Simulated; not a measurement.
LuAs:

```xyz
2
Lattice="0.0000 2.8382 2.8382 2.8382 0.0000 2.8382 2.8382 2.8382 0.0000" Properties=species:S:1:pos:R:3 pbc="T T T"
Lu    2.8382    2.8382    2.8382
As    0.0000    0.0000    0.0000
```

The cell is a database's computed one.

```yaml
Program: an electronic-structure code
Task: relaxation of cell and atoms
Functional: PBEsol
Dispersion: D3(BJ)-ATM
Potentials_or_basis: built-in PAW
Cutoff: "420 eV (not typed: the program's choice for these potentials)"
k_mesh: 8 × 8 × 8
Occupations: fermi-dirac, width 0.05 eV
Spin: no spin polarisation
```

At the start: volume 22.86 Å³/atom.

Task: How do energy, volume and symmetry change on relaxing?

Result: It ends after 4 steps and the volume is 21.38 Å³/atom (-6.5 %); space group Fm-3m (No. 225, to 0.05 Å).

Step by step:
```tsv
step	energy change (eV)	largest force (eV/Å)	volume (Å³)
1	0.0000	0.0000	45.73
2	-0.0539	0.0000	43.05
3	-0.0546	0.0000	42.76
4	-0.0539	0.0000	42.76
```

Final structure:
```
CELL_PARAMETERS angstrom
0.00000 2.77546 2.77546
2.77546 0.00000 2.77546
2.77546 2.77546 0.00000
ATOMIC_POSITIONS crystal
Lu 0.50000 0.50000 0.50000
As 0.00000 0.00000 0.00000
```

Caveat: the plane-wave basis is chosen anew once the cell has moved, so the energies of steps on either side of that aren't comparable; pairwise dispersion overbinds metals, which lowers pressure and volume; the PAW data sets come from PBE, with cores solved anew for the run's functional, which leaves a small shift of forces and pressure.

The run behind this (2 atoms in its input) took 7.2 s on 2 threads of Arm Neoverse V2, with a peak memory of 0.35 GiB. Command: `dft run input.yaml --threads 2 --pin off --max-ram 5632MiB --backend cpu --events-out ev --progress --plain --runs-dir out`. The host was shared with other jobs. The program was a development build.
